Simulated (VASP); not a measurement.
Crystal: TaS2.

```
Ta S
1.0
     3.33852    0.00000    0.00000
    -1.66926    2.89124    0.00000
     0.00000    0.00000   12.55107
Ta S
2 4
Direct
  0.00000 0.00000 0.75000
  0.00000 0.00000 0.25000
  0.33333 0.66667 0.37347
  0.66667 0.33333 0.87347
  0.66667 0.33333 0.62653
  0.33333 0.66667 0.12653
```

The cell is a database's computed one.

| Property | Result |
| --- | --- |
| Program | VASP 6.6.1 |
| Task | relaxation of cell and atoms |
| Functional | PBE |
| Dispersion | rVV10 |
| Potentials or basis | VASP PAW PBE potentials, release 64 (Ta_pv, S) |
| Cutoff | 600 eV |
| k mesh | 9 × 9 × 3 |
| Occupations | fermi-dirac, width 0.05 eV |
| Spin | no spin polarisation |

At the start: pressure 0.3 GPa; volume 20.19 Å³/atom.

Where does the relaxation end?

Over 14 steps the energy falls by 2.9 meV/atom and the volume is 19.60 Å³/atom (-2.9 %); space group P6_3/mmc (No. 194, to 0.05 Å).

Step by step:
| step | energy change (eV) | largest force (eV/Å) | pressure (GPa) | volume (Å³) |
| --- | --- | --- | --- | --- |
| 1 | 0.0000 | 0.2776 | 0.31 | 121.15 |
| 2 | -0.0018 | 0.1858 | -1.49 | 121.83 |
| 3 | -0.0073 | 0.0271 | -0.67 | 121.51 |
| 4 | -0.0090 | 0.0572 | 0.25 | 120.32 |
| 5 | -0.0094 | 0.0488 | -0.01 | 120.66 |
| 6 | -0.0103 | 0.0492 | 0.00 | 120.45 |
| 7 | -0.0128 | 0.0502 | 0.04 | 119.82 |
| 8 | -0.0162 | 0.0533 | 0.14 | 118.57 |
| 9 | -0.0150 | 0.0632 | 0.44 | 116.07 |
| 10 | -0.0170 | 0.0635 | 0.26 | 117.60 |
| 11 | -0.0171 | 0.0439 | -0.34 | 117.71 |
| 12 | -0.0174 | 0.0056 | -0.06 | 117.66 |
| 13 | -0.0174 | 0.0046 | -0.06 | 117.66 |
| 14 | -0.0175 | 0.0003 | -0.05 | 117.58 |

Final structure:
```cif
data_structure
_symmetry_space_group_name_H-M 'P 1'
_symmetry_Int_Tables_number 1
_cell_length_a 3.3254
_cell_length_b 3.3254
_cell_length_c 12.2780
_cell_angle_alpha 90.000
_cell_angle_beta 90.000
_cell_angle_gamma 120.000
_cell_volume 117.58
loop_
_atom_site_label
_atom_site_type_symbol
_atom_site_fract_x
_atom_site_fract_y
_atom_site_fract_z
_atom_site_occupancy
Ta1 Ta 0.00000 0.00000 0.75000 1
Ta2 Ta 0.00000 0.00000 0.25000 1
S1 S 0.33333 0.66667 0.37767 1
S2 S 0.66667 0.33333 0.87767 1
S3 S 0.66667 0.33333 0.62233 1
S4 S 0.33333 0.66667 0.12233 1
```

Time and hardware: the VASP run behind this (6 atoms in its input) needed 26 min of wall time on one MPI rank of Intel Xeon Platinum 8559C (Emerald Rapids). The command was `mpirun -np 1 vasp_std > vasp.out`. The host was shared, so the time is rough.
